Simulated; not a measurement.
Density of states of CoO (R3m, a = 3.273 Å, b = 3.273 Å, c = 7.921 Å, α = 90.00°, β = 90.00°, γ = 120.00°), in states per eV and primitive cell, averaged over bins of 0.3 eV. Theory: DFT PBE+U, scalar-relativistic, plane waves, PAW.

Cutoff 420 eV; k points 12×12×12 on the computed 4-atom cell (Γ-centred); Gaussian smearing, width 0.02 eV; U_eff Co 3.32 eV on the d shells (Löwdin-orthogonalised atomic orbitals); collinear spin from starting moments -2.64 2.64 0 0 μB.

The cell is relaxed at this level. The states (both spins) are summed by tetrahedra on a 18×18×18 mesh at the self-consistent density. Energies are bin centres; the table starts no lower than −8 eV and ends at 6 eV, or lower where the solved bands end.

The gap is 0.99 eV at this level, with the zero inside it.

```tsv
E − E_F (eV)	total	Co 3d down	Co 3d up	O 2p down	O 2p up	Co 4s down	Co 4s up
-6.50	3.31	0.78	0.78	0.73	0.73	0.14	0.14
-6.20	6.71	1.76	1.76	1.40	1.40	0.17	0.17
-5.90	6.29	1.60	1.60	1.36	1.36	0.15	0.15
-5.60	7.41	1.97	1.97	1.58	1.58	0.10	0.10
-5.30	2.93	0.57	0.57	0.78	0.78	0.08	0.08
-5.00	2.00	0.31	0.31	0.59	0.59	0.08	0.08
-4.70	3.46	0.62	0.62	0.98	0.98	0.09	0.09
-4.40	3.45	0.68	0.68	0.97	0.97	0.04	0.04
-4.10	5.07	1.13	1.13	1.34	1.34	0.03	0.03
-3.80	3.82	1.35	1.35	0.48	0.48	0.03	0.03
-3.50	4.30	1.62	1.62	0.46	0.46	0.03	0.03
-3.20	6.98	2.40	2.40	1.01	1.01	0.02	0.02
-2.90	1.92	0.57	0.57	0.35	0.35	0.01	0.01
-2.60	3.54	1.10	1.10	0.60	0.60	0.03	0.03
-2.30	4.75	1.65	1.65	0.66	0.66	0.02	0.02
-2.00	5.15	1.53	1.53	0.97	0.97	0.02	0.02
-1.70	2.24	0.59	0.59	0.49	0.49	0.01	0.01
-1.40	5.87	1.96	1.96	0.90	0.90	0.03	0.03
-1.10	5.82	1.70	1.70	1.12	1.12	0.03	0.03
-0.80	1.39	0.28	0.28	0.40	0.40	0.00	0.00
-0.50	0.25	0.05	0.05	0.08	0.08	0.00	0.00
-0.20	0.00	0.00	0.00	0.00	0.00	0.00	0.00
0.10	0.00	0.00	0.00	0.00	0.00	0.00	0.00
0.40	0.00	0.00	0.00	0.00	0.00	0.00	0.00
0.70	0.03	0.00	0.00	0.00	0.00	0.01	0.01
1.00	0.07	0.00	0.00	0.00	0.00	0.02	0.02
1.30	0.10	0.00	0.00	0.00	0.00	0.03	0.03
1.60	1.51	0.58	0.58	0.06	0.06	0.04	0.04
1.90	2.76	1.06	1.06	0.12	0.12	0.07	0.07
2.20	3.42	1.30	1.30	0.17	0.17	0.10	0.10
2.50	3.81	1.57	1.57	0.19	0.19	0.05	0.05
2.80	6.11	2.46	2.46	0.36	0.36	0.11	0.11
3.10	1.81	0.71	0.71	0.14	0.14	0.03	0.03
3.40	1.88	0.62	0.62	0.19	0.19	0.10	0.10
3.70	0.47	0.04	0.04	0.04	0.04	0.11	0.11
4.00	0.49	0.03	0.03	0.04	0.04	0.14	0.14
4.30	0.54	0.02	0.02	0.04	0.04	0.16	0.16
4.60	0.60	0.02	0.02	0.04	0.04	0.17	0.17
4.90	0.68	0.02	0.02	0.05	0.05	0.19	0.19
5.20	0.78	0.02	0.02	0.05	0.05	0.21	0.21
5.50	0.92	0.03	0.03	0.05	0.05	0.23	0.23
5.80	1.20	0.03	0.03	0.05	0.05	0.25	0.25
```

The columns after the total are the main Löwdin projections on the occupied valence shells of the potentials; 2 others are left out. The rest of the total lies in those, in shells that are empty in the free atom, which aren't projected, and between the atoms.

The state reached may not be the lowest one.

Only this magnetic start was tried.

This zinc-blende form isn't the usual stable structure of the compound.

Cost: 1 run of about 5.4 core-minutes, on Intel Xeon Platinum 8259CL (Skylake/Cascade Lake) (shared hosts).